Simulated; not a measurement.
# Bi₂O₃: energy over volume and cell shape, part 3 of 4

Aim: map the energy of Bi₂O₃ (P-3m1, No. 164; 5 atoms in the cell) over two coordinates, and find its wells, ridges and stiffness.

DFT PBEsol, scalar-relativistic, plane waves, PAW. The steps go on from the part before.

## Step 4: The zero of the map

Contents of input.yaml:

```yaml
crystal:
  lattice:
    - [3.8478799729, 0.0, 0.0]
    - [-1.9239399865, 3.3323618073, 0.0]
    - [0.0, 0.0, 5.9092299921]
  atoms:
    - { symbol: Bi, position: [0.6666666667, 0.3333333333, 0.7575423794] }
    - { symbol: Bi, position: [0.3333333333, 0.6666666667, 0.2424576206] }
    - { symbol: O, position: [0.6666666667, 0.3333333333, 0.3681366921] }
    - { symbol: O, position: [0.3333333333, 0.6666666667, 0.6318633079] }
    - { symbol: O, position: [0.0, 0.0, 0.0] }
basis:
  ecutwfc: 520.0
kpoints:
  mp_grid: { grid: [9, 9, 6] }
hamiltonian:
  xc: pbesol
scf:
  occupations: { method: gaussian, width: 0.05 }
output:
  forces: true
  stress: true
  eigenvalues: true
```

Command:

```sh
$ dft run input.yaml --threads 1 --pin off --max-ram 2048MiB --backend cpu --events-out ev --progress --plain --runs-dir out
```

The program printed, cut to the lines that bear on the results:

```text
Warning: RAYON_NUM_THREADS=1 ignored (pool sized by the plan → 1); use --threads N
[...]
Pseudopotentials: kind: paw
Pseudopotential: Bi, paw, valence charge 15, recommended cutoff 420 eV (normal), Bi.paw
Pseudopotential: O, paw, valence charge 6, recommended cutoff 420 eV (normal), O.paw
Functional definition: PBEsol
[...]
Crystal: 5 atoms, lattice volume = 75.771 Å³
[...]
  atom   2  Bi    -0.00000000     0.00000000    -0.00266006
  atom   3  O      0.00000000     0.00000000    -0.00254593
  atom   4  O     -0.00000000    -0.00000000     0.00254593
  atom   5  O     -0.00000000    -0.00000000     0.00000000
[...]
--- Stress (GPa, compression-positive) ---
        0.001781       0.000000      -0.000000
        0.000000       0.001781      -0.000000
       -0.000000      -0.000000       0.036704
  P = ⅓ Tr σ = 0.0134 GPa (0.134 kbar)
--- Band table (eV; the first three rows and the last of 62) ---
[... band rows left out ...]
[...]
```

It took 4.7 s on 1 thread of Intel Xeon 6975P-C (Granite Rapids), shared host; peak memory 0.49 GiB.

## Step 5: Changed: lower_state_search standard, mixing.algorithm anderson, mixing.beta 0.2

input.yaml, as its differences from that of step 4:

```diff
@@ -19,5 +19,7 @@
   occupations: { method: gaussian, width: 0.05 }
+  lower_state_search: standard
+  mixing: { algorithm: anderson, beta: 0.2 }
 output:
   forces: true
+  eigenvalues: true
   stress: true
-  eigenvalues: true
```

Command:

```sh
$ dft run input.yaml --threads 1 --pin off --max-ram 2048MiB --backend cpu --events-out ev --progress --plain --runs-dir out
```

The program printed, cut to the lines that bear on the results:

```text
Warning: RAYON_NUM_THREADS=1 ignored (pool sized by the plan → 1); use --threads N
[...]
Pseudopotentials: kind: paw
Pseudopotential: Bi, paw, valence charge 15, recommended cutoff 420 eV (normal), Bi.paw
Pseudopotential: O, paw, valence charge 6, recommended cutoff 420 eV (normal), O.paw
Functional definition: PBEsol
[...]
Crystal: 5 atoms, lattice volume = 75.771 Å³
[...]
  atom   2  Bi    -0.00000000    -0.00000000    -0.00257985
  atom   3  O      0.00000000     0.00000000    -0.00254635
  atom   4  O     -0.00000000    -0.00000000     0.00254635
  atom   5  O     -0.00000000     0.00000000     0.00000000
[...]
--- Stress (GPa, compression-positive) ---
        0.001560       0.000000      -0.000000
        0.000000       0.001560      -0.000000
       -0.000000      -0.000000       0.036787
  P = ⅓ Tr σ = 0.0133 GPa (0.133 kbar)
--- Band table (eV; the first three rows and the last of 62) ---
[... band rows left out ...]
[...]
```

It took 6.7 s on 1 thread of Intel Xeon 6975P-C (Granite Rapids), shared host; peak memory 0.47 GiB.

| run | ending | energy change | pressure (GPa) | gap (eV) | force (eV/Å) | cycles | time |
| --- | --- | --- | --- | --- | --- | --- | --- |
| step 4 | converged | 0 | 0.0 | 1.16 | 0.00 | 8 | 4.7 s |
| variant | converged | 0.0 meV/atom | 0.0 | 1.16 | 0.00 | 9 | 6.7 s |

The changed input (search for lower states and mixing) leaves the energy the same to the digits printed. Cost: 9 SCF cycles against 8, 6.7 s against 4.7 s.

## Step 6: The grid

The energy is mapped over volume and the cell's shape.

The axes are (1) volume per atom: 7 values from 13.94 to 16.37 Å³; (2) c/a of the conventional cell: 7 values from 1.417 to 1.664.

Relaxed at each point: the atoms inside the fixed cell. Energies count from the relaxed crystal. Points are written as (first, second).

Of the runs on the grid, 8 are shown in the steps below; the others differ only in the two coordinates.

## Step 7: Grid point (13.94 Å³, 1.495)

input.yaml, as its differences from that of step 4:

```diff
@@ -2,5 +2,5 @@
   lattice:
-    - [3.8478799729, 0.0, 0.0]
-    - [-1.9239399865, 3.3323618073, 0.0]
-    - [0.0, 0.0, 5.9092299921]
+    - [3.7759107537, 0.0, 0.0]
+    - [-1.8879553769, 3.2700346351, 0.0]
+    - [0.0, 0.0, 5.6457417589]
   atoms:
@@ -23 +23,5 @@
   eigenvalues: true
+relax:
+  adjacent_minimum: "off"
+  f_tol: 0.01
+  max_steps: 30
```

Command:

```sh
$ dft run input.yaml --threads 1 --pin off --max-ram 2048MiB --backend cpu --events-out ev --progress --plain --runs-dir out
```

The program printed, cut to the lines that bear on the results:

```text
Warning: output.stress: scf.convergence.dr2_threshold = 1e-7 eV (the SCF's general default) is looser than the 5e-10 eV advised for a printed stress (1e-10 eV for each atom of the cell: 5). What an SCF threshold leaves in a stress goes as its square root, and in the free energy as the [...]
Warning: RAYON_NUM_THREADS=1 ignored (pool sized by the plan → 1); use --threads N
[...]
Pseudopotentials: kind: paw
Pseudopotential: Bi, paw, valence charge 15, recommended cutoff 420 eV (normal), Bi.paw
Pseudopotential: O, paw, valence charge 6, recommended cutoff 420 eV (normal), O.paw
[...]
  P = ⅓ Tr σ = 12.4521 GPa (124.521 kbar)
--- Band table (eV; the first three rows and the last of 62) ---
[...]
--- Relaxed structure (5 steps of the walk, 4 accepted, 0 SCFs on fresh bases) ---
  F+E_penalty+E_count = -26164.60741660 eV   max|allowed force component| = 1.703e-3 eV/Å
  atoms:
    - { symbol: Bi, position: [0.6666666666666667, 0.33333333333333337, 0.7641042207700343] }
    - { symbol: Bi, position: [0.3333333333333333, 0.6666666666666667, 0.23589577922996585] }
    - { symbol: O, position: [0.6666666666666667, 0.33333333333333337, 0.3654018674973891] }
    - { symbol: O, position: [0.3333333333333333, 0.6666666666666667, 0.6345981325026109] }
    - { symbol: O, position: [2.994216871338615e-36, 5.104347419501144e-35, 0.0] }
```

It took 21 s on 1 thread of Intel Xeon 6975P-C (Granite Rapids), shared host; peak memory 0.5 GiB.

Step by step:

```
step  E - E(step 1) (eV/cell)  largest force component (eV/Å)
   1                   0.0000                          0.9689
   2                   0.0066                          0.9285
   3                  -0.0369                          0.1498
   4                  -0.0387                          0.0269
   5                  -0.0388                          0.0017
```

Step 1 is the start. Step 2 was tried and not accepted.

That is 43.4 meV/atom from the zero.

## Step 8: The run at (16.37 Å³, 1.620)

input.yaml, as its differences from that of step 7:

```diff
@@ -2,5 +2,5 @@
   lattice:
-    - [3.7759107537, 0.0, 0.0]
-    - [-1.8879553769, 3.2700346351, 0.0]
-    - [0.0, 0.0, 5.6457417589]
+    - [3.8782084371, 0.0, 0.0]
+    - [-1.9391042186, 3.3586270277, 0.0]
+    - [0.0, 0.0, 6.2826976681]
   atoms:
```

Command:

```sh
$ dft run input.yaml --threads 1 --pin off --max-ram 2048MiB --backend cpu --events-out ev --progress --plain --runs-dir out
```

The program printed, cut to the lines that bear on the results:

```text
[...]
relax step   5: F+E_penalty+E_count = -26164.65135676 eV  Δ(F+E_penalty+E_count) = -1.237e-4 eV  max|allowed force component| = 9.404e-4 eV/Å  Δτ_max = 0.0038 Å  (5 SCF iters, accepted)
SCF converged after 5 iterations
Free energy (F): -26164.651357 eV
[...]
E sigma→0 (E₀):  -26164.651357 eV
Fermi energy:    10.442030 eV
[...]
--- Forces (eV/Å), atoms counted from 1 ---
[...]
  atoms:
    - { symbol: Bi, position: [0.6666666666666667, 0.3333333333333334, 0.7507083050750991] }
    - { symbol: Bi, position: [0.33333333333333337, 0.6666666666666667, 0.24929169492490102] }
    - { symbol: O, position: [0.6666666666666667, 0.3333333333333334, 0.3719486289883048] }
    - { symbol: O, position: [0.33333333333333337, 0.6666666666666667, 0.6280513710116953] }
    - { symbol: O, position: [2.1423432392768292e-35, -1.4335693787662439e-36, 0.0] }
```

Wall time 26 s (1 thread of Intel Xeon 6975P-C (Granite Rapids), shared host); peak memory 0.52 GiB.

That is 34.6 meV/atom from the zero.

## Step 9: Point (15.96 Å³, 1.495)

input.yaml, as its differences from that of step 8:

```diff
@@ -2,5 +2,5 @@
   lattice:
-    - [3.8782084371, 0.0, 0.0]
-    - [-1.9391042186, 3.3586270277, 0.0]
-    - [0.0, 0.0, 6.2826976681]
+    - [3.9501094589, 0.0, 0.0]
+    - [-1.9750547295, 3.4208951392, 0.0]
+    - [0.0, 0.0, 5.906203663]
   atoms:
```

Command:

```sh
$ dft run input.yaml --threads 1 --pin off --max-ram 2048MiB --backend cpu --events-out ev --progress --plain --runs-dir out
```

The program printed, cut to the lines that bear on the results:

```text
[...]
relax step   4: F+E_penalty+E_count = -26164.72869349 eV  Δ(F+E_penalty+E_count) = -1.260e-5 eV  max|allowed force component| = 8.631e-3 eV/Å  Δτ_max = 0.0006 Å  (4 SCF iters, accepted)
SCF converged after 4 iterations
Free energy (F): -26164.728693 eV
[...]
E sigma→0 (E₀):  -26164.728693 eV
Fermi energy:    10.870471 eV
[...]
--- Forces (eV/Å), atoms counted from 1 ---
[...]
  atoms:
    - { symbol: Bi, position: [0.6666666666666666, 0.3333333333333333, 0.7548725585304353] }
    - { symbol: Bi, position: [0.3333333333333333, 0.6666666666666666, 0.24512744146956472] }
    - { symbol: O, position: [0.6666666666666666, 0.3333333333333333, 0.36659197250756037] }
    - { symbol: O, position: [0.3333333333333333, 0.6666666666666666, 0.6334080274924397] }
    - { symbol: O, position: [3.183056488739489e-36, -1.3136434629283187e-35, 0.0] }
```

It took 20 s on 1 thread of Intel Xeon 6975P-C (Granite Rapids), shared host; peak memory 0.52 GiB.

That is 19.1 meV/atom from the zero.

## Step 10: The run at (14.75 Å³, 1.536)

input.yaml, as its differences from that of step 9:

```diff
@@ -2,5 +2,5 @@
   lattice:
-    - [3.9501094589, 0.0, 0.0]
-    - [-1.9750547295, 3.4208951392, 0.0]
-    - [0.0, 0.0, 5.906203663]
+    - [3.8133558904, 0.0, 0.0]
+    - [-1.9066779452, 3.3024630748, 0.0]
+    - [0.0, 0.0, 5.8562109932]
   atoms:
```

Command:

```sh
$ dft run input.yaml --threads 1 --pin off --max-ram 2048MiB --backend cpu --events-out ev --progress --plain --runs-dir out
```

The program printed, cut to the lines that bear on the results:

```text
[...]
relax step   4: F+E_penalty+E_count = -26164.80123914 eV  Δ(F+E_penalty+E_count) = -6.053e-5 eV  max|allowed force component| = 2.508e-3 eV/Å  Δτ_max = 0.0021 Å  (4 SCF iters, accepted)
SCF converged after 4 iterations
Free energy (F): -26164.801239 eV
[...]
E sigma→0 (E₀):  -26164.801239 eV
Fermi energy:    12.348320 eV
[...]
--- Forces (eV/Å), atoms counted from 1 ---
[...]
  atoms:
    - { symbol: Bi, position: [0.6666666666666665, 0.3333333333333333, 0.759400408235975] }
    - { symbol: Bi, position: [0.3333333333333333, 0.6666666666666666, 0.24059959176402493] }
    - { symbol: O, position: [0.6666666666666665, 0.3333333333333333, 0.3680167073123977] }
    - { symbol: O, position: [0.3333333333333333, 0.6666666666666666, 0.6319832926876022] }
    - { symbol: O, position: [3.9529751196350927e-36, 8.747697858134053e-36, -1.481097144545423e-20] }
```

It took 19 s on 1 thread of Intel Xeon 6975P-C (Granite Rapids), shared host; peak memory 0.51 GiB.

Energy on the map's scale: 4.6 meV/atom.

## Step 11: Grid point (13.94 Å³, 1.620)

input.yaml, as its differences from that of step 10:

```diff
@@ -2,5 +2,5 @@
   lattice:
-    - [3.8133558904, 0.0, 0.0]
-    - [-1.9066779452, 3.3024630748, 0.0]
-    - [0.0, 0.0, 5.8562109932]
+    - [3.6763468506, 0.0, 0.0]
+    - [-1.8381734253, 3.1838097658, 0.0]
+    - [0.0, 0.0, 5.955681898]
   atoms:
```

Command:

```sh
$ dft run input.yaml --threads 1 --pin off --max-ram 2048MiB --backend cpu --events-out ev --progress --plain --runs-dir out
```

The program printed, cut to the lines that bear on the results:

```text
[...]
relax step   5: F+E_penalty+E_count = -26164.52511940 eV  Δ(F+E_penalty+E_count) = -1.643e-5 eV  max|allowed force component| = 2.563e-4 eV/Å  Δτ_max = 0.0010 Å  (4 SCF iters, accepted)
SCF converged after 4 iterations
Free energy (F): -26164.525119 eV
[...]
E sigma→0 (E₀):  -26164.525119 eV
Fermi energy:    13.496401 eV
[...]
--- Forces (eV/Å), atoms counted from 1 ---
[...]
  atoms:
    - { symbol: Bi, position: [0.6666666666666666, 0.3333333333333333, 0.7612419994489448] }
    - { symbol: Bi, position: [0.3333333333333333, 0.6666666666666666, 0.2387580005510552] }
    - { symbol: O, position: [0.6666666666666666, 0.3333333333333333, 0.3729286747662448] }
    - { symbol: O, position: [0.3333333333333333, 0.6666666666666666, 0.6270713252337552] }
    - { symbol: O, position: [-7.255084555336248e-36, -4.032757578865985e-36, 0.0] }
```

Wall time 20 s (1 thread of Intel Xeon 6975P-C (Granite Rapids), shared host); peak memory 0.47 GiB.

Energy on the map's scale: 59.8 meV/atom.

[end of part 3 of 4]
